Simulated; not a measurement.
K2Pb3C3O9F2 — electric field gradients

The cell is a computed structure from the Materials Project (it need not be an observed phase), atoms as given.

```
CELL_PARAMETERS angstrom
5.37609 0.00000 0.00000
-2.68804 4.65583 0.00000
0.00000 0.00000 23.62087
ATOMIC_POSITIONS crystal
K 0.33333 0.66667 0.84677
K 0.66667 0.33333 0.15323
K 0.66667 0.33333 0.34677
K 0.33333 0.66667 0.65323
Pb 0.66667 0.33333 0.75000
Pb 0.33333 0.66667 0.25000
Pb 0.66667 0.33333 0.95192
Pb 0.33333 0.66667 0.04808
Pb 0.33333 0.66667 0.45192
Pb 0.66667 0.33333 0.54808
C 0.00000 0.00000 0.93484
C 0.00000 0.00000 0.06516
C 0.00000 0.00000 0.43484
C 0.00000 0.00000 0.56516
C 0.00000 0.00000 0.75000
C 0.00000 0.00000 0.25000
O 0.72002 0.86001 0.93511
O 0.13999 0.86001 0.93511
O 0.13999 0.27998 0.93511
O 0.27998 0.13999 0.06489
O 0.86001 0.13999 0.06489
O 0.86001 0.72002 0.06489
O 0.27998 0.13999 0.43511
O 0.86001 0.13999 0.43511
O 0.86001 0.72002 0.43511
O 0.72002 0.86001 0.56489
O 0.13999 0.86001 0.56489
O 0.13999 0.27998 0.56489
O 0.72016 0.86008 0.75000
O 0.13992 0.86008 0.75000
O 0.13992 0.27984 0.75000
O 0.27984 0.13992 0.25000
O 0.86008 0.13992 0.25000
O 0.86008 0.72016 0.25000
F 0.66667 0.33333 0.85418
F 0.33333 0.66667 0.14582
F 0.33333 0.66667 0.35418
F 0.66667 0.33333 0.64582
```

Sites (sets of like atoms) are named by element and the number of their first atom in this list.

The numbers come from a DFT calculation (r2SCAN, plane waves and PAW, scalar-relativistic, 500 eV cutoff, Γ-centred 5×5×1 k-points, Fermi–Dirac smearing 0.02 eV).

V_zz is the principal component of the electric field gradient with the largest magnitude, η = (V_xx − V_yy)/V_zz and C_Q = eQV_zz/h. Directions are in the Cartesian axes of the cell vectors above, for the atom listed; none is given where the gradient is under 0.02 or η is above 0.95.

**Question.** Give the quadrupolar parameters of the distinct sites.

**Answer.** 

| site | first atom | first shell | V_zz (10²¹ V/m²) | η | direction of V_zz (x, y, z) |
| --- | --- | --- | --- | --- | --- |
| K | 1 | 6 O at 2.76–2.91 Å, 3 F at 3.11 Å | -2.04 | 0.00 | 0.00 0.00 1.00 |
| Pb5 | 5 | 2 F at 2.46 Å, 6 O at 2.70 Å | 7.46 | 0.00 | 0.00 0.00 1.00 |
| Pb7 | 7 | 1 F at 2.31 Å, 6 O at 2.73 Å | -3.31 | 0.00 | 0.00 0.00 1.00 |
| C11 | 11 | 3 O at 1.30 Å | 2.98 | 0.00 | 0.00 0.00 1.00 |
| C15 | 15 | 3 O at 1.30 Å | 3.11 | 0.00 | 0.00 0.00 1.00 |
| O17 | 17 | 1 C at 1.30 Å; also 3 Pb at 2.73–3.22 Å, 1 K at 2.76 Å | 11.35 | 0.64 | 0.87 0.50 -0.04 |
| O29 | 29 | 1 C at 1.30 Å; also 2 Pb at 2.70 Å, 2 K at 2.91 Å | 11.36 | 0.67 | 0.87 0.50 0.00 |
| F | 35 | 2 Pb at 2.31–2.46 Å, angle 180°; also 3 K at 3.11 Å | 7.53 | 0.00 | 0.00 0.00 1.00 |

An axis of threefold or higher order runs through K, Pb5, Pb7, C11, C15 and F, so V_zz lies along it and η is zero. At O17 and O29 V_zz points along its bond to C (within 2°) in each case.

At this cell the principal stresses reach 5 GPa in size with r2SCAN, which can matter for small gradients. The largest force is 0.8 eV/Å, so the atoms aren't at the calculated equilibrium and relaxing them would move these values. Spin–orbit coupling is left out, which by the program's warning shifts gradients at and beside Pb by some per cent, and by up to a factor of two.

The run took 2.1 min of wall time (2.1 min of CPU time) and 2.3 GiB at its peak, on 1 thread of Arm Neoverse V1 (aarch64; 8 cores open to the job, memory cap 3.0 GiB, no GPU), a shared host with a load of 0.8 a core.
